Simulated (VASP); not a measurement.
# VS2 (P-3m1) in VASP: further runs, part 3 of 3

VASP 6.6.1. Earlier steps stand in the parts before.

## (5) Band structure, PBE, collinear spin, ferromagnetic start

Contents of INCAR:

```
SYSTEM = VS2
ALGO = Normal
EDIFF = 1E-7
ENCUT = 900
GGA = PE
ISIF = 2
ISMEAR = -1
ISPIN = 2
LASPH = .True.
LCHARG = .False.
LMAXMIX = 4
LORBIT = 11
LREAL = .False.
LWAVE = .False.
MAGMOM = 2 0 0
NBANDS = 20
NELM = 100
PREC = Accurate
SIGMA = 0.05
```

Contents of KPOINTS:

```
k-points
0
Gamma
  7 7 4
  0 0 0
```

Contents of POSCAR:

```
VS2
1.0
    3.2696652275      0.0000000000      0.0000000000
   -1.6348326138      2.8316131489      0.0000000000
    0.0000000000      0.0000000000      5.9330717700
V S
1 2
Direct
    0.0000000000      0.0000000000      0.0000000000
    0.3333333333      0.6666666667      0.2393766700
    0.6666666667      0.3333333333      0.7606233300
```

Contents of KPOINTS_OPT:

```
path GMKGALHA,LM,KH
20
line-mode
reciprocal
 0.0000000000  0.0000000000  0.0000000000  G
 0.5000000000  0.0000000000  0.0000000000  M

 0.5000000000  0.0000000000  0.0000000000  M
 0.3333333333  0.3333333333  0.0000000000  K

 0.3333333333  0.3333333333  0.0000000000  K
 0.0000000000  0.0000000000  0.0000000000  G

 0.0000000000  0.0000000000  0.0000000000  G
 0.0000000000  0.0000000000  0.5000000000  A

 0.0000000000  0.0000000000  0.5000000000  A
 0.5000000000  0.0000000000  0.5000000000  L

 0.5000000000  0.0000000000  0.5000000000  L
 0.3333333333  0.3333333333  0.5000000000  H

 0.3333333333  0.3333333333  0.5000000000  H
 0.0000000000  0.0000000000  0.5000000000  A

 0.5000000000  0.0000000000  0.5000000000  L
 0.5000000000  0.0000000000  0.0000000000  M

 0.3333333333  0.3333333333  0.0000000000  K
 0.3333333333  0.3333333333  0.5000000000  H
```

Potentials or basis: VASP PAW PBE potentials, release 54 (V, S).

Started as:

```bash
$ cat potpaw_PBE.54/V/POTCAR potpaw_PBE.54/S/POTCAR > POTCAR
$ mpirun -np 1 vasp_std > vasp.out
```

OUTCAR:

```text
SYSTEM = VS2
   EDIFF = 1E-7
   ENCUT = 900
   GGA = PE
   ISIF = 2
   ISMEAR = -1
   ISPIN = 2
   LASPH = .True.
   LORBIT = 11
   LREAL = .False.
   NELM = 100
   PREC = Accurate

 ion  position               nearest neighbor table
   1  0.000  0.000  0.000-   2 2.36   3 2.36   3 2.36   2 2.36   3 2.36   2 2.36
   2  0.333  0.667  0.239-   1 2.36   1 2.36   1 2.36
   3  0.667  0.333  0.761-   1 2.36   1 2.36   1 2.36

  LATTYP: Found a hexagonal cell.
 ALAT       =     3.2696652275
 C/A-ratio  =     1.8145808079

  Lattice vectors:

 A1 = (   3.2696652275,   0.0000000000,   0.0000000000)
 A2 = (  -1.6348326138,   2.8316131489,   0.0000000000)
 A3 = (   0.0000000000,   0.0000000000,   5.9330717700)

Analysis of symmetry for initial positions (statically):
=====================================================================
 Subroutine PRICEL returns:
 Original cell was already a primitive cell.

 Routine SETGRP: Setting up the symmetry group for a
 hexagonal supercell.

 Subroutine GETGRP returns: Found 12 space group operations
 (whereof 12 operations were pure point group operations)
 out of a pool of 24 trial point group operations.

The static configuration has the point symmetry D_3d.

Analysis of symmetry for dynamics (positions and initial velocities):
=====================================================================
 Subroutine PRICEL returns:
 Original cell was already a primitive cell.

 Routine SETGRP: Setting up the symmetry group for a
 hexagonal supercell.

 Subroutine GETGRP returns: Found 12 space group operations
 (whereof 12 operations were pure point group operations)
 out of a pool of 24 trial point group operations.

The dynamic configuration has the point symmetry D_3d.

Analysis of structural, dynamic, and magnetic symmetry:
=====================================================================
 Subroutine PRICEL returns:
 Original cell was already a primitive cell.

 Routine SETGRP: Setting up the symmetry group for a
[... 152 lines left out ...]
  free energy    TOTEN  =       -19.66884022 eV

  energy without entropy =      -19.66003020  energy(sigma->0) =      -19.66443521

 E-fermi :   4.7902     XC(G=0): -10.1414

 val. band max:        4.7760962110   @ k =   0.2857  -0.0000   0.5000
 cond. band min:       4.8043568506   @ k =   0.2857  -0.0000   0.0000
 fundamental gap:      0.0282606395
 Fermi energy:         4.7901741340

 spin component 1

 k-point     1 :       0.0000    0.0000    0.0000
  band No.  band energies     occupation
      1      -9.5361      1.00000
      2      -7.9363      1.00000
      3      -1.0377      1.00000
      4       1.6752      1.00000
      5       1.6752      1.00000
      6       4.1742      1.00000
[... 541 lines left out ...]
     19      17.2787      0.00000
     20      18.4389      0.00000

 [... further k-points ...]

 spin component 2

 k-point     1 :       0.0000    0.0000    0.0000
  band No.  band energies     occupation
      1      -9.5474      1.00000
      2      -7.9803      1.00000
      3      -0.9291      1.00000
      4       1.8605      1.00000
      5       1.8605      1.00000
      6       4.1621      1.00000
[... 541 lines left out ...]
     19      17.3384      0.00000
     20      18.4450      0.00000

 [... further k-points ...]

------------------------ aborting loop because EDIFF is reached ----------------------------------------

  FORCE on cell =-STRESS in cart. coord.  units (eV):
  Direction    XX          YY          ZZ          XY          YZ          ZX
  --------------------------------------------------------------------------------------
  -------------------------------------------------------------------------------------
  Total       -1.0611937     -1.0611937      0.7487623      0.0000000     -0.0000000     -0.0000000
  in kB      -30.9519792    -30.9519792     21.8392506      0.0000000     -0.0000000     -0.0000000
  external PRESSURE =     -13.3549026 kB  Pullay stress =       0.0000000 kB

 VOLUME and BASIS-vectors are now :
 -----------------------------------------------------------------------------
  energy-cutoff  :      900.00
  volume of cell :       54.93
      direct lattice vectors                 reciprocal lattice vectors
     3.269665227  0.000000000  0.000000000     0.305841709  0.176577793  0.000000000
    -1.634832614  2.831613149  0.000000000     0.000000000  0.353155586  0.000000000
     0.000000000  0.000000000  5.933071770     0.000000000  0.000000000  0.168546756

 POSITION                                       TOTAL-FORCE (eV/Angst)
 -----------------------------------------------------------------------------------
      0.00000      0.00000      0.00000         0.000000      0.000000      0.000000
     -0.00000      1.88774      1.42024        -0.000000      0.000000      0.139523
      1.63483      0.94387      4.51283         0.000000     -0.000000     -0.139523
 -----------------------------------------------------------------------------------
    total drift:                                0.000000     -0.000000     -0.000000

  FREE ENERGIE OF THE ION-ELECTRON SYSTEM (eV)
  ---------------------------------------------------
  free  energy   TOTEN  =       -19.6688402235 eV

  energy  without entropy=      -19.6600302048  energy(sigma->0) =      -19.66443521

 total charge

# of ion       s       p       d       tot
------------------------------------------
    1        0.459   0.757   3.492   4.708
    2        1.365   2.327   0.000   3.693
    3        1.365   2.327   0.000   3.693
--------------------------------------------------
tot          3.190   5.412   3.492  12.093

 magnetization (x)

# of ion       s       p       d       tot
------------------------------------------
    1        0.013   0.007   0.735   0.756
    2       -0.001  -0.042   0.000  -0.043
    3       -0.001  -0.042   0.000  -0.043
--------------------------------------------------
tot          0.012  -0.077   0.735   0.670
```

OSZICAR:

```text
N       E                     dE             d eps       ncg     rms          rms(c)
DAV:   1     0.135753928742E+03    0.13575E+03   -0.90808E+03  2272   0.121E+03
DAV:   2    -0.434000934029E+01   -0.14009E+03   -0.11983E+03  2304   0.240E+02
DAV:   3    -0.226202359906E+02   -0.18280E+02   -0.17367E+02  2668   0.856E+01
DAV:   4    -0.233330221283E+02   -0.71279E+00   -0.70635E+00  3024   0.164E+01
DAV:   5    -0.233550714594E+02   -0.22049E-01   -0.22036E-01  2940   0.294E+00    0.203E+01
DAV:   6    -0.247596095563E+02   -0.14045E+01   -0.10054E+01  2984   0.585E+01    0.225E+01
DAV:   7    -0.206488254169E+02    0.41108E+01   -0.18020E+01  2916   0.800E+01    0.935E+00
DAV:   8    -0.197565413433E+02    0.89228E+00   -0.12464E+00  3312   0.138E+01    0.355E+00
DAV:   9    -0.196723443108E+02    0.84197E-01   -0.11700E-01  3656   0.491E+00    0.206E+00
DAV:  10    -0.196685168741E+02    0.38274E-02   -0.17377E-02  3300   0.120E+00    0.966E-01
[... 68 further cycles ...]
DAV:   1     0.150593868781E+05   -0.93689E+04      960
DAV:   2     0.135686684212E+05   -0.14907E+04      976
DAV:   3     0.133840324904E+05   -0.18464E+03     1144
DAV:   4     0.133780320154E+05   -0.60005E+01     1112
DAV:   5     0.133778811610E+05   -0.15085E+00     1344
DAV:   6     0.133778742204E+05   -0.69406E-02     1164
DAV:   7     0.133778738492E+05   -0.37120E-03     1412
DAV:   8     0.133778738374E+05   -0.11754E-04     1168
DAV:   9     0.133778738367E+05   -0.74388E-06     1040
DAV:  10     0.133778738366E+05   -0.29668E-07      748
```

It took 6.7 min on 1 thread of Intel Xeon Platinum 8259CL at 2.50GHz (Skylake/Cascade Lake), shared host; peak memory 0.39 GiB.

Results:

| Quantity | Value |
| --- | --- |
| Free energy | -19.6688 eV |
| Pressure | -1.3 GPa |
| Largest force | 0.140 eV/Å |
| Band gap along the path | none (metal or under the smearing width) |
| Net moment | 0.70 μB per cell |
| Site moments | V +0.76; S -0.04 μB |
| Valence electrons inside the program's atomic spheres | V 4.71; S 3.69 |

Forces in eV/Å, atoms in the order of the input:
```
V    0.000  0.000  0.000
S    0.000  0.000  0.140
S    0.000  0.000 -0.140
```

Levels at the corners of the path, in eV from the Fermi level:
Spin up:
| point | band 6 | band 7 | band 8 | band 9 | band 10 | band 11 | band 12 | band 13 |
| --- | --- | --- | --- | --- | --- | --- | --- | --- |
| Γ | -0.62 | -0.60 | -0.60 | -0.22 | 0.24 | 0.24 | 3.06 | 3.06 |
| M | -3.09 | -2.83 | -1.55 | -0.76 | 0.33 | 0.87 | 2.98 | 3.13 |
| M | -3.09 | -2.83 | -1.55 | -0.76 | 0.33 | 0.87 | 2.98 | 3.13 |
| K | -3.02 | -3.02 | -2.95 | 0.24 | 0.71 | 0.71 | 2.21 | 2.21 |
| K | -3.02 | -3.02 | -2.95 | 0.24 | 0.71 | 0.71 | 2.21 | 2.21 |
| Γ | -0.62 | -0.60 | -0.60 | -0.22 | 0.24 | 0.24 | 3.06 | 3.06 |
| Γ | -0.62 | -0.60 | -0.60 | -0.22 | 0.24 | 0.24 | 3.06 | 3.06 |
| A | -2.70 | -0.61 | -0.61 | 0.14 | 0.14 | 0.44 | 3.23 | 3.23 |
| A | -2.70 | -0.61 | -0.61 | 0.14 | 0.14 | 0.44 | 3.23 | 3.23 |
| L | -3.17 | -1.78 | -1.35 | -1.05 | 0.33 | 0.84 | 2.82 | 3.50 |
| L | -3.17 | -1.78 | -1.35 | -1.05 | 0.33 | 0.84 | 2.82 | 3.50 |
| H | -3.39 | -2.75 | -2.75 | 0.24 | 0.43 | 0.43 | 2.80 | 2.80 |
| H | -3.39 | -2.75 | -2.75 | 0.24 | 0.43 | 0.43 | 2.80 | 2.80 |
| A | -2.70 | -0.61 | -0.61 | 0.14 | 0.14 | 0.44 | 3.23 | 3.23 |
| L | -3.17 | -1.78 | -1.35 | -1.05 | 0.33 | 0.84 | 2.82 | 3.50 |
| M | -3.09 | -2.83 | -1.55 | -0.76 | 0.33 | 0.87 | 2.98 | 3.13 |
| K | -3.02 | -3.02 | -2.95 | 0.24 | 0.71 | 0.71 | 2.21 | 2.21 |
| H | -3.39 | -2.75 | -2.75 | 0.24 | 0.43 | 0.43 | 2.80 | 2.80 |
Spin down:
```
point  band 4  band 5  band 6  band 7  band 8  band 9  band 10  band 11  band 12  band 13
    Γ   -2.93   -2.93   -0.63    0.17    0.17    0.17     0.17     0.46     3.23     3.23
    M   -4.44   -3.26   -2.91   -2.80   -1.58   -0.16     1.10     1.64     3.29     3.40
    M   -4.44   -3.26   -2.91   -2.80   -1.58   -0.16     1.10     1.64     3.29     3.40
    K   -4.59   -4.59   -2.95   -2.91   -2.91    0.98     1.39     1.39     2.53     2.53
    K   -4.59   -4.59   -2.95   -2.91   -2.91    0.98     1.39     1.39     2.53     2.53
    Γ   -2.93   -2.93   -0.63    0.17    0.17    0.17     0.17     0.46     3.23     3.23
    Γ   -2.93   -2.93   -0.63    0.17    0.17    0.17     0.17     0.46     3.23     3.23
    A   -2.91   -2.91   -2.71    0.07    0.07    0.16     0.16     1.10     3.39     3.39
    A   -2.91   -2.91   -2.71    0.07    0.07    0.16     0.16     1.10     3.39     3.39
    L   -4.92   -3.26   -3.00   -1.77   -1.39   -0.43     1.10     1.61     3.10     3.83
    L   -4.92   -3.26   -3.00   -1.77   -1.39   -0.43     1.10     1.61     3.10     3.83
    H   -4.77   -4.39   -3.38   -2.63   -2.63    0.98     1.13     1.13     3.08     3.08
    H   -4.77   -4.39   -3.38   -2.63   -2.63    0.98     1.13     1.13     3.08     3.08
    A   -2.91   -2.91   -2.71    0.07    0.07    0.16     0.16     1.10     3.39     3.39
    L   -4.92   -3.26   -3.00   -1.77   -1.39   -0.43     1.10     1.61     3.10     3.83
    M   -4.44   -3.26   -2.91   -2.80   -1.58   -0.16     1.10     1.64     3.29     3.40
    K   -4.59   -4.59   -2.95   -2.91   -2.91    0.98     1.39     1.39     2.53     2.53
    H   -4.77   -4.39   -3.38   -2.63   -2.63    0.98     1.13     1.13     3.08     3.08
```

Caveat: this functional lacks dispersion, which binds the layers, so the pressure and a relaxed spacing across them are unreliable.

## (6) Band structure, PBE, collinear spin, ferromagnetic start

POSCAR is that of step 5.

Contents of INCAR.step1:

```
SYSTEM = VS2
PREC = Accurate
ENCUT = 900
EDIFF = 1E-7
ISMEAR = -1
SIGMA = 0.05
LREAL = .FALSE.
LASPH = .TRUE.
NELM = 100
ALGO = Fast
ISIF = 2
LWAVE = .FALSE.
LCHARG = .TRUE.
ISPIN = 2
MAGMOM = 2 0 0
LORBIT = 11
LMAXMIX = 4
GGA = PE
NBANDS = 24
NELECT = 25.1
BMIX = 2.0
```

Contents of KPOINTS.step1:

```
regular mesh
0
G
  7 7 4
  0 0 0
```

Contents of INCAR.step2:

```
SYSTEM = VS2
PREC = Accurate
ENCUT = 900
EDIFF = 1E-7
ISMEAR = 0
SIGMA = 0.05
LREAL = .FALSE.
LASPH = .TRUE.
NELM = 100
ALGO = Fast
ISIF = 2
LWAVE = .FALSE.
LCHARG = .FALSE.
ISPIN = 2
MAGMOM = 2 0 0
LORBIT = 11
LMAXMIX = 4
GGA = PE
NBANDS = 24
NELECT = 25.1
BMIX = 2.0
ICHARG = 11
```

Contents of KPOINTS.step2:

```
path GMKGALHA,LM,KH
10
line-mode
reciprocal
 0.0000000000  0.0000000000  0.0000000000  G
 0.5000000000  0.0000000000  0.0000000000  M

 0.5000000000  0.0000000000  0.0000000000  M
 0.3333333333  0.3333333333  0.0000000000  K

 0.3333333333  0.3333333333  0.0000000000  K
 0.0000000000  0.0000000000  0.0000000000  G

 0.0000000000  0.0000000000  0.0000000000  G
 0.0000000000  0.0000000000  0.5000000000  A

 0.0000000000  0.0000000000  0.5000000000  A
 0.5000000000  0.0000000000  0.5000000000  L

 0.5000000000  0.0000000000  0.5000000000  L
 0.3333333333  0.3333333333  0.5000000000  H

 0.3333333333  0.3333333333  0.5000000000  H
 0.0000000000  0.0000000000  0.5000000000  A

 0.5000000000  0.0000000000  0.5000000000  L
 0.5000000000  0.0000000000  0.0000000000  M

 0.3333333333  0.3333333333  0.0000000000  K
 0.3333333333  0.3333333333  0.5000000000  H
```

Potentials or basis: VASP PAW PBE potentials, release 64 (V_sv, S).

Started as:

```bash
$ cat potpaw_PBE.64/V_sv/POTCAR potpaw_PBE.64/S/POTCAR > POTCAR
$ cp INCAR.step1 INCAR
$ cp KPOINTS.step1 KPOINTS
$ mpirun -np 1 vasp_std > vasp.out
$ cp INCAR.step2 INCAR
$ cp KPOINTS.step2 KPOINTS
$ mpirun -np 1 vasp_std > vasp.out
```

It took 6.3 min on 1 thread of Intel Xeon Platinum 8259CL at 2.50GHz (Skylake/Cascade Lake), shared host; peak memory 0.53 GiB.

The run converged, but some of its settings lie outside the range that counts as converged, so its numbers aren't taken as properties of the crystal.

What came out:

```
Band gap along the path : none (metal or under the smearing width)
Net moment              : 0.65 μB per cell
```

Caveat: the cell is charged against a uniform background, so pressure and absolute levels hang on convention; the log is that of the step along the path at fixed density, whose energy, stress, charges and moments have no meaning; this functional lacks dispersion, which binds the layers, so the pressure and a relaxed spacing across them are unreliable.

## (7) Summary

| potentials or basis | pressure (GPa) | moment (μB) | largest force (eV/Å) |
| --- | --- | --- | --- |
| VASP PAW PBE potentials, release 64 (V_sv_GW, S_GW) | -0.8 | 0.69 | 0.18 |
| VASP PAW PBE potentials, release 64 (V_sv, S_h) | -0.8 | 0.69 | 0.19 |
| VASP PAW PBE potentials, release 54 (V_sv, S) | -0.8 | 0.69 | 0.18 |
| VASP PAW PBE potentials, release 54 (V, S) | -1.3 | 0.70 | 0.14 |

Alike in all rows: task band structure; level PBE; spin collinear, ferromagnetic start; cell as given; k mesh 7 × 7 × 4; cutoff (eV) 900; smearing fermi-dirac 0.05 eV.

Caveats: this functional lacks dispersion, which binds the layers, so the pressure and a relaxed spacing across them are unreliable.

Total energies depend on the potentials used, so only differences within one code and one set of settings carry meaning.
